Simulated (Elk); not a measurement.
# Density of states of Ti

```yaml
crystal:
  lattice:
    - [2.93573, 0.00000, 0.00000]
    - [-1.46787, 2.54242, 0.00000]
    - [0.00000, 0.00000, 4.64086]
  atoms:
    - { symbol: Ti, position: [0.33333, 0.66667, 0.25000] }
    - { symbol: Ti, position: [0.66667, 0.33333, 0.75000] }
```

The cell is the one relaxed in the Materials Project (mp-46), not relaxed further here; entries there can be hypothetical.

Theory: DFT, PBE, all-electron APW+lo, Dirac cores, scalar-relativistic bands in Elk 11.2.3 with local patches.

The runs use a Γ-centred 13×13×7 k mesh, Fermi–Dirac smearing of 0.0816 eV, R·Kmax = 8 on the mean sphere radius, lmax = 10, no spin polarisation; no run of a second program bears this one out, and levels, gaps and moments can depend on Elk's basis and start.

Task: Which of the resolved shells contributes most within 0.3 eV of the Fermi level?

Result: Ti d, with 69 % of all states there; Ti p follows with 5 %.

Task: Where is the centre of the filled Ti d states between -15 eV and the top of the filled states?

Result: -1.29 eV from the Fermi level.

Task: Tabulate the density of states.

Result: States per eV and cell, averaged over 0.4 eV, from -5.9 to 3.9 eV, with energies (bin centres) from the Fermi level; empty bins are left out. The partial columns, the largest 4 alone, are parts inside the muffin-tin spheres by angular momentum, or the part between the spheres (interstitial), summed over atoms of an element.
```csv
E (eV),total,Ti d,interstitial,Ti p,Ti s
-5.8,0.09,0.00,0.06,0.00,0.03
-5.4,0.16,0.00,0.10,0.01,0.06
-5.0,0.22,0.00,0.14,0.01,0.07
-4.7,0.29,0.01,0.18,0.02,0.09
-4.3,0.35,0.01,0.21,0.02,0.10
-3.9,0.42,0.03,0.24,0.03,0.11
-3.5,0.55,0.06,0.31,0.05,0.13
-3.1,0.78,0.14,0.42,0.06,0.15
-2.7,1.41,0.45,0.67,0.09,0.21
-2.3,1.96,0.79,0.86,0.10,0.21
-2.0,2.49,1.24,0.98,0.12,0.14
-1.6,2.48,1.39,0.90,0.13,0.07
-1.2,2.52,1.49,0.84,0.16,0.03
-0.8,3.53,2.11,1.13,0.25,0.03
-0.4,2.44,1.52,0.73,0.16,0.02
0.0,2.16,1.47,0.56,0.11,0.01
0.4,4.00,2.86,0.91,0.18,0.02
0.7,4.65,3.41,0.98,0.21,0.03
1.1,4.43,3.40,0.82,0.17,0.02
1.5,2.66,2.15,0.42,0.08,0.01
1.9,2.06,1.79,0.23,0.02,0.00
2.3,2.32,2.07,0.21,0.02,0.00
2.7,2.78,2.53,0.21,0.02,0.01
3.1,4.70,4.37,0.27,0.03,0.01
3.4,4.93,4.62,0.25,0.03,0.02
3.8,1.92,1.70,0.15,0.05,0.02
```

Timing: the Elk run behind this (2 atoms in its input) needed 63 s of wall time on one thread (processor not recorded).
